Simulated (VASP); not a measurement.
Wanted: the native input for a VASP 6.6.1 run.

| Property | Result |
| --- | --- |
| Task | single point |
| Functional | PBE |
| Potentials or basis | VASP PAW PBE potentials, release 64 (In_d, Pt) |
| Cutoff | 520 eV |
| k mesh | 12 × 12 × 12 |
| Occupations | gaussian, width 0.1 eV |
| Spin | no spin polarisation |
| Dipole correction | no |
| Further INCAR settings | ALGO = Fast; EDIFF = 1e-07; NBANDS = 25 |

The structure of In2Pt (Damiaoite) lies in POSCAR:

```
In2Pt
1.0
    0.0000000000      3.2704595413      3.2704595413
    3.2704595413      0.0000000000      3.2704595413
    3.2704595413      3.2704595413      0.0000000000
In Pt
2 1
Direct
    0.2500000000      0.2500000000      0.2500000000
    0.7500000000      0.7500000000      0.7500000000
    0.0000000000      0.0000000000      0.0000000000
```

One way to write it, as run:

INCAR

```
SYSTEM = In2Pt
  PREC = Accurate
  ENCUT = 520
  EDIFF = 1E-7
  ISMEAR = 0
  SIGMA = 0.1
  LREAL = .FALSE.
  LASPH = .TRUE.
  NELM = 100
  ALGO = Fast
  ISIF = 2
  LWAVE = .FALSE.
  LCHARG = .FALSE.
  GGA = PE
  NBANDS = 25
```

KPOINTS

```
regular mesh
0
G
  12 12 12
  0 0 0
```

Potentials or basis: VASP PAW PBE potentials, release 64 (In_d, Pt).

Launch:

```console
$ cat potpaw_PBE.64/In_d/POTCAR potpaw_PBE.64/Pt/POTCAR > POTCAR
$ mpirun -np 1 vasp_std > vasp.out
```

It gave:

| Item | Value |
| --- | --- |
| Pressure | -2.6 GPa |
| Band gap on the k mesh | none (metal or under the smearing width) |

Wall time 120 s on 1 thread of Intel(R) Xeon(R) Platinum 8488C (Sapphire Rapids) (shared host), peak memory 0.28 GiB.
